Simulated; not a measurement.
Here is a calculation.

The input input.yaml:

```yaml
crystal:
  lattice:
    - [3.807, 0.0, 0.0]
    - [0.0, 3.807, 0.0]
    - [0.0, 0.0, 3.807]
  atoms:
    - { symbol: Cu, position: [0.0, 0.0, 0.5] }
    - { symbol: Cu, position: [0.0, 0.5, 0.0] }
    - { symbol: Cu, position: [0.5, 0.0, 0.0] }
    - { symbol: "N", position: [0.0, 0.0, 0.0] }
hamiltonian:
  xc: pbesol
  pseudopotentials: { kind: paw }
  dispersion: d4
kpoints:
  mp_grid: { grid: [7, 7, 7] }
scf:
  occupations: { method: fermi_dirac, width: 0.05 }
output:
  forces: true
  stress: true
relax:
  f_tol: 0.01
  max_steps: 40
  cell: { stress_tol: 0.05 }
```

Potentials or basis: built-in PAW.

Launch:

```bash
$ dft run input.yaml --threads 2 --pin off --max-ram 5632MiB --backend cpu --events-out ev --progress --plain --runs-dir out
```

(1) Predict the relaxed volume.

(2) Predict the space group after relaxing (to 0.05 Å).

Answers

(1) 13.10 Å³/atom.

(2) Pm-3m (No. 221).

Caveat: the PAW data sets come from PBE, with cores solved anew for the run's functional, which leaves a small shift of forces and pressure.

The PBEsol+D4 cell relaxation behind this (4 atoms in its input) took 32 s of wall time on 2 threads of Intel Xeon at 2.5 GHz (Skylake/Cascade Lake), with a peak memory of 0.38 GiB. The host was shared, and the program was a development build.
